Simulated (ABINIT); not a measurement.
A run of ABINIT 10.8.3 (patched build) is set up as follows.

The input run.abi:

```
# Pseudopotentials
pp_dirpath "./"
pseudos "Tl.GGA_PBE-JTH.xml, I.GGA_PBE-JTH.xml"

# Structure
acell 3*1.0 Angstrom
rprim
     4.1980000000     0.0000000000     0.0000000000
     0.0000000000     4.1980000000     0.0000000000
     0.0000000000     0.0000000000     4.1980000000
ntypat 2
znucl 81 53
natom 2
typat 1 2
xcart
     0.0000000000     0.0000000000     0.0000000000
     2.0990000000     2.0990000000     2.0990000000 Angstrom

# Plane-wave basis
ecut 598.650497 eV
pawecutdg 44.0

# k points
kptopt 1
ngkpt 6 6 6
nshiftk 1
shiftk 0.0 0.0 0.0

# Exchange and correlation
ixc 11

# Bands and occupations
nband 14
occopt 3
tsmear 0.05 eV

# SCF cycle
nstep 100
tolvrs 1.0e-9

# Output
iomode 3
prtwf 0
prtden 0
prteig 0
prtebands 0
enunit 1
```

Potentials or basis: JTH PAW PBE v2.0.

Launch:

```console
$ abinit run.abi > log 2>&1
```

(1) Predict the pressure.

(2) Predict the band gap on the k mesh.

## Answers

(1) 1.2 GPa.

(2) 1.61 eV, indirect (least direct gap 1.97 eV).

Caveat: spin-orbit coupling is left out, which as a rule narrows the gap of such compounds by several tenths of an eV.

Time and hardware: the PBE single point behind this (2 atoms in its input) took 21 s on one thread of Arm Neoverse V2. The host was shared with other jobs.
